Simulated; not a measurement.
# Settings compared: Ca2CdAs2

The input file (plane waves):

```yaml
crystal:
  lattice:
    - [4.296944, 0.0, 0.0]
    - [2.148472, -8.21614, 0.0]
    - [0.0, 0.0, -7.109774]
  atoms:
    - { symbol: Ca, position: [0.30024, 0.39952, 0.4339] }
    - { symbol: Ca, position: [0.69976, 0.60048, 0.9339] }
    - { symbol: Ca, position: [0.46813, 0.06374, 0.77097] }
    - { symbol: Ca, position: [0.53187, 0.93626, 0.27097] }
    - { symbol: Cd, position: [0.09918, 0.80164, 0.60716] }
    - { symbol: Cd, position: [0.90082, 0.19836, 0.10716] }
    - { symbol: As, position: [0.06407, 0.87186, 0.98353] }
    - { symbol: As, position: [0.93593, 0.12814, 0.48353] }
    - { symbol: As, position: [0.32003, 0.35994, 0.99999] }
    - { symbol: As, position: [0.67997, 0.64006, 0.49999] }
  symmetry: { tolerance: 0.0003 }
kpoints:
  mp_grid: { grid: [4, 4, 3], shift: [0, 0, 0] }
magnetization:
  spin_polarized: false
scf:
  occupations: { method: fermi_dirac }
hamiltonian:
  pseudopotentials: { kind: paw }
  xc: pbe
basis:
  ecutwfc: 420
output:
  forces: true
  stress: true
  eigenvalues: true
  write_density: true
  write_potential: true
  elf: true
  volumetric_format: npy
```

The command:

```bash
dft run input.yaml --threads 1 --pin off --max-ram 2560MiB --backend cpu --events-out ev --progress --plain --runs-dir out
```

Origin of the cell: a database entry, scaled a little.

The smearing width isn't typed, so it takes its default of 0.1 eV.

Output of this run (shortened):

```
SCF iter   1: F=—  HF=-43210.219223 eV  Δρ=1.08e-3  dr2=3.61e-3
SCF iter   2: F=—  HF=-43210.221392 eV  Δρ=7.83e-4  dr2=2.72e-3
SCF iter   3: F=—  HF=-43210.221211 eV  Δρ=2.66e-4  dr2=2.44e-4
SCF iter   4: F=—  HF=-43210.221280 eV  Δρ=1.24e-4  dr2=4.60e-5
SCF iter   5: F=—  HF=-43210.221280 eV  Δρ=8.22e-5  dr2=3.52e-5
SCF iter   6: F=—  HF=-43210.221271 eV  Δρ=2.72e-5  dr2=4.30e-6
SCF iter   7: F=—  HF=-43210.221270 eV  Δρ=9.27e-6  dr2=4.83e-7
SCF iter   8: F=-43210.221270 eV  HF=-43210.221270 eV  Δρ=2.86e-6  dr2=6.00e-8
SCF 1 converged in 8 iterations: F = -43210.221270 eV  dr2 = 6.00e-8
SCF converged after 8 iterations
Free energy (F): -43210.221270 eV
Harris-Foulkes:  -43210.221270 eV  (|F-HF|=4.06e-8)
Internal energy: -43210.220091 eV  (E = F + TS)
E sigma→0 (E₀):  -43210.220681 eV
Entropy (-TS):   -0.001180 eV (-0.118 meV/atom)
Fermi energy:    9.504720 eV
--- Per-component energies (eV) ---
  E_band       = -2438.940223
  E_kinetic    = 2540.201782
  E_local      = -18617.636160  (includes V_loc(G=0)·N_el)
  E_nonlocal   = -2363.701574
  E_hartree    = 8931.062299
  E_xc         = -1225.092610
  E_vxc        = -1453.029700  (∫ρ·V_xc dr)
  E_paw        = -18938.623975  (= ΣΔE_a)
  E_vpaw       = -406.897609  (= ΣTr[D̂ρ^β])
  E_aug_tail   = 0.000033  (compensation charges beyond the density's cutoff)
  E_ewald      = -13536.429885
  E_smearing   = -0.001180  (= −TS)
  Σ components = -43210.221270   (vs F -43210.221270, Δ=0.00e0)
--- Forces (eV/Å), atoms counted from 1 ---
  atom   1  Ca     0.000000    -0.014948     0.045957
  atom   2  Ca     0.000000     0.014948     0.045957
  atom   3  Ca    -0.000000    -0.001277    -0.019102
[… 2 lines left out …]
  atom   6  Cd    -0.000000     0.056003    -0.024353
  atom   7  As    -0.000000     0.086935    -0.095726
  atom   8  As    -0.000000    -0.086935    -0.095726
  atom   9  As     0.000000    -0.231991     0.093227
  atom  10  As     0.000000     0.231991     0.093227
  max |Σ_I F_I| component: 7.69e-6 eV/Å
--- Stress (GPa, compression-positive) ---
        2.000339      -0.000000       0.000000
       -0.000000       1.407974      -0.000000
        0.000000      -0.000000       1.356182
  P = ⅓ Tr σ = 1.5882 GPa (15.882 kbar)
```

The same input was run again with these changes:

1. `total_charge` default → 1; `scf.eigensolver.kind` default → davidson; `basis.precision` default → f64
2. `hamiltonian.xc` pbe → rpbe; `total_charge` default → 1
3. `accuracy` default → medium; `hamiltonian.xc` pbe → revpbe
4. `scf.occupations.method` fermi_dirac → gaussian; `scf.occupations.width` default → 0.005; `scf.mixing.preconditioner` default → resta

```json
{"run": "base", "end": "converged", "SCF iterations": "8", "P (GPa)": "1.59", "max force component (eV/Å)": "0.232", "moment (μB)": "–", "ΔE(σ→0) (meV/atom)": "0"}
{"run": "1", "end": "converged", "SCF iterations": "8", "P (GPa)": "–", "max force component (eV/Å)": "0.064", "moment (μB)": "–", "ΔE(σ→0) (meV/atom)": "–"}
{"run": "2", "end": "converged", "SCF iterations": "8", "P (GPa)": "–", "max force component (eV/Å)": "0.082", "moment (μB)": "–", "ΔE(σ→0) (meV/atom)": "–"}
{"run": "3", "end": "converged", "SCF iterations": "7", "P (GPa)": "3.04", "max force component (eV/Å)": "0.264", "moment (μB)": "–", "ΔE(σ→0) (meV/atom)": "–"}
{"run": "4", "end": "converged", "SCF iterations": "7", "P (GPa)": "1.59", "max force component (eV/Å)": "0.232", "moment (μB)": "–", "ΔE(σ→0) (meV/atom)": "-0.04"}
```

Energies are compared only where functional, datasets, charge and starting cell are the same.

Run 1: charged cell with a uniform background, whose pressure depends on convention; no moments, though an odd count or open d shells may carry them; the k mesh is coarse if the cell is a metal.
Run 2: charged cell with a uniform background, whose pressure depends on convention; forces of this functional can be a tenth off on datasets made under PBE; no moments, though an odd count or open d shells may carry them; the k mesh is coarse if the cell is a metal.
Run 3: forces of this functional can be a tenth off on datasets made under PBE.

The base run took 20 s on 1 thread of Intel(R) Xeon(R) 6975P-C (Granite Rapids), on a shared host, peak memory 0.62 GiB, from the program's own first density.
